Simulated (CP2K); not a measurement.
Ni under changes of volume

One of the cells (10.597 Å³/atom); the others are scaled copies at fixed shape and fractional positions:

```
CELL_PARAMETERS angstrom
2.39667 0.00000 0.00000
-0.79889 2.25960 0.00000
-0.79889 -1.12980 1.95687
ATOMIC_POSITIONS crystal
Ni 0.00000 0.00000 0.00000
```

This isn't the form of Ni at room conditions, which is fcc.

- Program: CP2K 2026.2
- Functional: LDA
- Potentials or basis: GTH_POTENTIALS Ni GTH-PADE-q18; TZVP-MOLOPT-SR-GTH basis
- Density cutoff: 8163 eV
- k mesh: 13 × 13 × 13
- Occupations: fermi-dirac, width 0.05 eV
- Spin: collinear spin, ferromagnetic start
- Starting moments: [1.0] μB

| volume (Å³/atom) | energy over the lowest point (meV/atom) | pressure (GPa) | moment (μB per cell) |
| --- | --- | --- | --- |
| 9.962 | 0.00 | 2.6 | 0.58 |
| 10.174 | 0.24 | -2.8 | 0.59 |
| 10.385 | 7.27 | -7.6 | 0.61 |
| 10.597 | 20.31 | -11.8 | 0.62 |
| 10.809 | 38.65 | -15.6 | 0.63 |
| 11.021 | ? | ? | ? |
| 11.233 | 88.92 | -21.9 | 0.64 |

**Question.** What does the run at 11.021 Å³/atom give?

**Answer.** Energy over the lowest point 61.69 meV/atom; pressure -18.9 GPa; moment 0.63 μB per cell.

Worked out: A Birch-Murnaghan fit of order 3 (a polynomial in V^(-2/3)) to the other rows has its minimum at 10.06 Å³/atom with B0 = V·E''(V) = 260 GPa and B' = 4.8. It gives 61.71 meV/atom at 11.021 Å³/atom, against the run's 61.69, and -dE/dV = -19.1 GPa, against -18.9. A straight line through the other rows of the moment, of slope 0.0492 μB per Å³/atom, gives 0.64 μB, against the run's 0.63.

Energies are extrapolated to zero smearing.

Caveats: the basis of atomic orbitals isn't converged, which shifts pressures, moduli and gaps.

Timing: 7 timed runs behind this (LDA single point) took 3 to 3.7 min of wall time each (median 3.2 min), on one thread of AMD EPYC 7R32 (Zen 2). Launch command: `OMP_NUM_THREADS=1 cp2k.psmp -i ni_eos.inp -o ni_eos.out`. The hosts were shared with other jobs, which can slow a run.
